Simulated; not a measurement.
# ZrB (Fm-3m): a series of runs

Runs on ZrB. Level: PBEsol. Tasks: relaxation of cell and atoms.

Program: an electronic-structure code. These are calculated values, not measurements. Logs are shortened: lines on timing, memory, paths and dates and some standing lists are left out, and cuts for length are marked.

### Step 1. Starting point

It takes space group Fm-3m (No. 225, cubic). The conventional cell has a = 4.650 Å, b = 4.650 Å, c = 4.650 Å, α = 90.00°, β = 90.00°, γ = 90.00°. Zr (site symmetry m-3m) is surrounded by 6 B at 2.33 Å. B (site symmetry m-3m) is surrounded by 6 Zr at 2.33 Å.

### Step 2. Relaxation of cell and atoms, PBEsol

File input.yaml:

```yaml
crystal:
  lattice:
    - [0.0, 2.325, 2.325]
    - [2.325, 0.0, 2.325]
    - [2.325, 2.325, 0.0]
  atoms:
    - { symbol: Zr, position: [0.0, 0.0, 0.0] }
    - { symbol: B, position: [0.5, 0.5, 0.5] }
kpoints:
  mp_grid: { grid: [10, 10, 10] }
scf:
  occupations: { method: fermi_dirac, width: 0.05 }
hamiltonian:
  xc: pbesol
  pseudopotentials: { kind: all_electron, lapw: { basis_error: 0.001 } }
output:
  forces: true
  stress: true
relax:
  f_tol: 0.01
  max_steps: 60
  cell: {}
```

Potentials or basis: all-electron LAPW, scalar-relativistic.

Run with:

```bash
$ dft run input.yaml --threads 1 --pin off --max-ram 3072MiB --backend cpu --events-out ev --progress --plain --runs-dir out
```

Standard output:

```text
Warning: RAYON_NUM_THREADS=1 ignored (pool sized by the plan → 1); use --threads N
The last accepted step is kept in <dir> (removed where the run ends without a failure and the disk answers)
LAPW: plane waves up to 8.229 Å⁻¹, error target 1.0e-3 eV per atom; small_component_spin mean_spin; B in spheres of 0.950 Å, 5 of its electrons in bands, Dirac shells []; Zr in spheres of 1.305 Å, 30 of its electrons in bands, Dirac shells [] (how accurate: hamiltonian.pseudopotentials.lapw.basis_error, Limitations)
Engine: dft, aarch64-unknown-linux-gnu
Pseudopotentials: kind: all_electron
Pseudopotential: Zr, LAPW, valence charge 30, lapw/all_electron/scalar/gaussian/Zr, Koelling and Harmon's equation, gaussian nucleus
Pseudopotential: B, LAPW, valence charge 5, lapw/all_electron/scalar/gaussian/B, Koelling and Harmon's equation, gaussian nucleus
Functional definition: PBEsol
  exchange = pbesol_x
  correlation = pbesol_c
Crystal: 2 atoms, lattice volume = 25.136 Å³
Basis set: ecut = 258.01155942889505 eV, 259 PW (Γ), exchange–correlation at level 2
Bands: 22, of which v1, the nominal top of the filled ones, is band 18 counted from 1 (17 counted from 0)
Symmetry: 48 space group operations
Space group: Fm-3m (ITA 225), of the structure as read, at distance tolerance 2.9e-5 Å
k-points: 47 of 1000
Non-local potential: Zr, projectors of the file, none
Non-local potential: B, projectors of the file, none
Initial density: superposition of atomic densities (chi_scale 0.1, normalization cell, long waves kept (reshape's long-wave potential 0.00 eV rms))
Initial wavefunctions: plane waves of lowest kinetic energy (no species holds an atomic orbital)
Functional: x = pbesol(κ = 0.804, μ = 0.12345679012345678), c = pbesol(β = 0.046)
iter 1 solved again at ethr=5.45e-3 eV; its pass at ethr=1.00e-1 eV (dr2=1.91e0 eV) is discarded
SCF iter   1: F=—  HF=-98546.115770 eV  |F-HF|=—  |Δ(HF+E_count)|=         —  Δρ=7.25e-2  dr2=1.91e0  ethr=5.45e-3  ⟨swp⟩=2.0  Hψ=6712  notcnv=0
preconditioner: auto → Kerker (q_TF=auto, 2.883 Å⁻¹)  [metal: Δε(μ)=0.145 eV  Ē_g=18.190 eV  σ=0.050 eV  W_gap=0.47  n_scr=14 (ndim 8)  ℏωp=26.7 eV  f_vac=0.000  D(μ)=1.18/eV (n_scr^D=14)]
SCF iter   2: F=—  HF=-98545.453593 eV  |F-HF|=—  |Δ(HF+E_count)|=   6.62e-1  Δρ=2.84e-2  dr2=3.00e-1  ethr=5.45e-3  ⟨swp⟩=2.7  Hψ=2816  notcnv=0
SCF iter   3: F=—  HF=-98545.394728 eV  |F-HF|=—  |Δ(HF+E_count)|=   5.89e-2  Δρ=1.36e-2  dr2=6.89e-2  ethr=8.57e-4  ⟨swp⟩=2.0  Hψ=3189  notcnv=0
iter 4 solved again at ethr=1.77e-6 eV; its pass at ethr=1.97e-4 eV (dr2=6.21e-4 eV) is discarded
SCF iter   4: F=—  HF=-98545.387363 eV  |F-HF|=—  |Δ(HF+E_count)|=         —  Δρ=1.82e-3  dr2=6.23e-4  ethr=1.77e-6  ⟨swp⟩=2.1  Hψ=5285  notcnv=0
the basis was enlarged: its passes take 103.0 KiB over the memory plan, 1 of 1 planned eigensolver slots
SCF iter   5: F=—  HF=-98545.386380 eV  |F-HF|=—  |Δ(HF+E_count)|=   9.82e-4  Δρ=1.04e-3  dr2=2.77e-4  ethr=1.77e-6  ⟨swp⟩=2.0  Hψ=2982  notcnv=0
[... 33 lines left out ...]
Crystal: 2 atoms, lattice volume = 28.731 Å³
Basis set: ecut = 236.01614179387104 eV, 259 PW (Γ), exchange–correlation at level 2
iter 1 solved again at ethr=6.26e-10 eV; its pass at ethr=1.00e-1 eV (dr2=2.19e-7 eV) is discarded
SCF iter   1: F=—  HF=-98545.680437 eV  |F-HF|=—  |Δ(HF+E_count)|=         —  Δρ=4.01e-5  dr2=4.18e-7  ethr=6.26e-10  ⟨swp⟩=5.0  Hψ=5645  notcnv=0
preconditioner: auto → Kerker (q_TF=auto, 2.820 Å⁻¹)  [metal: Δε(μ)=0.113 eV  Ē_g=7.252 eV  σ=0.050 eV  W_gap=0.43  n_scr=14 (ndim 8)  ℏωp=18.3 eV  f_vac=0.000  D(μ)=1.44/eV (n_scr^D=14)]
SCF iter   2: F=—  HF=-98545.680436 eV  |F-HF|=—  |Δ(HF+E_count)|=   2.23e-7  Δρ=2.43e-5  dr2=1.75e-7  ethr=6.26e-10  ⟨swp⟩=2.6  Hψ=3025  notcnv=0
iter 3 solved again at ethr=4.61e-11 eV; its pass at ethr=5.00e-10 eV (dr2=1.61e-8 eV) is discarded
SCF iter   3: F=-98545.680436 eV  HF=-98545.680436 eV  |F-HF|=7.32e-9  |Δ(HF+E_count)|=   6.77e-8  Δρ=7.28e-6  dr2=1.61e-8  ethr=4.61e-11  ⟨swp⟩=2.0  Hψ=5169  notcnv=0
SCF 4 converged in 3 iterations: F = -98545.680436 eV  dr2 = 1.61e-8
relax step   4: F+E_penalty+E_count = -98545.68043634 eV  Δ(F+E_penalty+E_count) = -3.879e-5 eV  max|allowed force component| = 3.583e-30 eV/Å  Δτ_max = 0.0000 Å  P = +0.003 GPa  Ω = 28.731 Å³  (3 SCF iters, accepted)
iter 1 solved again at ethr=3.01e-11 eV; its pass at ethr=1.00e-1 eV (dr2=1.05e-8 eV) is discarded
SCF iter   1: F=—  HF=-98545.680436 eV  |F-HF|=—  |Δ(HF+E_count)|=         —  Δρ=6.38e-6  dr2=1.05e-8  ethr=3.01e-11  ⟨swp⟩=3.2  Hψ=5078  notcnv=0
SCF iter   2: F=-98545.680436 eV  HF=-98545.680436 eV  |F-HF|=4.07e-10  |Δ(HF+E_count)|=   7.11e-8  Δρ=4.41e-6  dr2=5.79e-9  ethr=3.01e-11  ⟨swp⟩=2.0  Hψ=2984  notcnv=0
SCF 5 converged in 2 iterations: F = -98545.680436 eV  dr2 = 5.79e-9
relax step   5: F+E_penalty+E_count = -98545.68043598 eV  Δ(F+E_penalty+E_count) = +3.604e-7 eV  max|allowed force component| = 2.005e-30 eV/Å  Δτ_max = 0.0000 Å  P = +0.003 GPa  Ω = 28.731 Å³  stress off target by 3.41e-3 GPa  SCF on the basis re-selected at this cell (its energy is not comparable with the rows above)  (2 SCF iters)
basis re-selected at this cell: Δ(F+E_penalty+E_count) = +3.604e-7 eV, ΔP = -0.000 GPa vs the last step (what re-selecting the basis moved, after the strain that the cell walked since its last selection, with what the two solves' SCF thresholds leave and, on support functions, any second-order correction that the steps lacked; it is no measure of the basis error at this ecutwfc). This SCF's stress stands 3.41e-3 GPa from its target on what of the cell is left free (relax.cell.stress_tol is 5.00e-2 GPa) and its largest allowed force component is 2.01e-30 eV/Å (relax.f_tol is 1.00e-2 eV/Å): within both
SCF converged after 2 iterations
Free energy (F): -98545.680436 eV
Harris-Foulkes:  -98545.680436 eV  (|F-HF|=4.07e-10)
Internal energy: -98545.668889 eV  (E = F + TS)
E sigma→0 (E₀):  -98545.674663 eV
Entropy (-TS):   -0.011547 eV (-5.773 meV/atom)
Fermi energy:    13.926907 eV
--- Per-component energies (eV) ---
  E_band       = -4441.630757
  E_kinetic    = 101754.167801
  E_xc         = -3162.244789
  E_electrostatic = -197137.591901  (all electrons and nuclei)
  E_smearing   = -0.011547  (= −TS)
  E_closure    = 0.000000  (closes the sum)
  E_atoms      = -98529.939280  (free atoms, spherical and without spin; not in F)
  Σ components = -98545.680436   (vs F -98545.680436, Δ=0.00e0)
  Basis errors (estimates in eV, not in F): energy 4.2e-4 per atom: plane waves 3.7e-4 (2.1e-4 summed), levels above the bands 8.5e-34, relativity 3.7e-9, radial functions 4.7e-5, core shells 1.5e-12; eigenvalues (radial functions only) 1.5e-6; not estimated: angular momenta, meshes, grids; target (lapw.basis_error) 1.0e-3; muffin-tin radii B 0.994 Å, Zr 1.364 Å
--- Forces (eV/Å), atoms counted from 1 ---
  atom   1  Zr    -0.00000000    -0.00000000    -0.00000000
  atom   2  B      0.00000000    -0.00000000    -0.00000000
  max |Σ_I F_I| component: 1.58e-30 eV/Å
--- Stress (GPa, compression-positive) ---
        0.003410       0.000000       0.000000
        0.000000       0.003410       0.000000
        0.000000       0.000000       0.003410
  P = ⅓ Tr σ = 0.0034 GPa (0.034 kbar)
--- Relaxed structure (4 steps of the walk, 4 accepted, 1 SCFs on fresh bases) ---
  F+E_penalty+E_count = -98545.68043598 eV   max|allowed force component| = 2.005e-30 eV/Å   (the final SCF, on the basis selected at the relaxed cell)
  cell:  # Å, volume = 28.7306 Å³
    - [-4.0540053736725536e-33, 2.4309257039388865, 2.430925703938887]
    - [2.430925703938887, -8.662132455922504e-34, 2.430925703938887]
    - [2.430925703938887, 2.4309257039388865, -8.948747132772879e-34]
  atoms:
    - { symbol: Zr, position: [6.040102872186543e-36, -6.902974711070596e-36, -1.8983180455437158e-35] }
    - { symbol: B, position: [0.49999999999999994, 0.5, 0.5] }
```

Run time: 20 s. Hardware: 1 thread of Arm Neoverse V2, shared host; peak memory 0.28 GiB.

Results:

| Quantity | Value |
| --- | --- |
| Free energy | -98545.6804 eV |
| Relaxed volume | 14.37 Å³/atom |
| Relaxed cell | a = 3.438 Å, b = 3.438 Å, c = 3.438 Å, α = 60.00°, β = 60.00°, γ = 60.00° |
| Space group after relaxing (to 0.05 Å) | Fm-3m (No. 225) |
| Energy gained by relaxing | 147.0 meV/atom |
| Ionic steps | 5 |
| Pressure after relaxing | 0.0 GPa |

The path:
| step | energy change (eV) | largest force (eV/Å) | volume (Å³) |
| --- | --- | --- | --- |
| 1 | 0.0000 | 0.0000 | 25.14 |
| 2 | -0.2928 | 0.0000 | 28.99 |
| 3 | -0.2940 | 0.0000 | 28.78 |
| 4 | -0.2941 | 0.0000 | 28.73 |
| 5 | -0.2941 | 0.0000 | 28.73 |

Final structure:
```
CELL_PARAMETERS angstrom
0.00000 2.43093 2.43093
2.43093 0.00000 2.43093
2.43093 2.43093 0.00000
ATOMIC_POSITIONS crystal
Zr 0.00000 0.00000 0.00000
B 0.50000 0.50000 0.50000
```

Zero-point motion and thermal expansion aren't in these numbers.

### Step 3. Relaxation of cell and atoms, PBEsol, target pressure 5 GPa, at which the enthalpy is minimised

input.yaml: that of step 2 with these lines changed.

```diff
@@ -21,2 +21,2 @@
   max_steps: 60
-  cell: {}
+  cell: { p_target: 5 }
```

Potentials or basis: all-electron LAPW, scalar-relativistic.

Run with:

```bash
$ dft run input.yaml --threads 1 --pin off --max-ram 3072MiB --backend cpu --events-out ev --progress --plain --runs-dir out
```

It took 23 s on 1 thread of Arm Neoverse V2, shared host; peak memory 0.28 GiB.

It converged, with:

```
Free energy                                            : -98545.6683 eV
Relaxed volume                                         : 13.97 Å³/atom
Relaxed cell                                           : a = 3.406 Å, b = 3.406 Å, c = 3.406 Å, α = 60.00°, β = 60.00°, γ = 60.00°
Space group after relaxing (to 0.05 Å)                 : Fm-3m (No. 225)
Energy change on relaxing (the enthalpy is what falls) : -141.0 meV/atom
Ionic steps                                            : 6
Pressure after relaxing                                : 5.0 GPa
```

The path:
| step | energy change (eV) | largest force (eV/Å) | volume (Å³) |
| --- | --- | --- | --- |
| 1 | 0.0000 | 0.0000 | 25.14 |
| 2 | -0.2928 | 0.0000 | 28.99 |
| 3 | -0.2860 | 0.0000 | 28.08 |
| 4 | -0.2817 | 0.0000 | 27.93 |
| 5 | -0.2820 | 0.0000 | 27.94 |
| 6 | -0.2820 | 0.0000 | 27.94 |

Final structure:
```
Zr B
1.0
     0.00000    2.40831    2.40831
     2.40831    0.00000    2.40831
     2.40831    2.40831    0.00000
Zr B
1 1
Cartesian
  0.0000 0.0000 0.0000
  2.4083 2.4083 2.4083
```

Zero-point motion and thermal expansion aren't in these numbers.

(Part 1 of 2 ends here.)
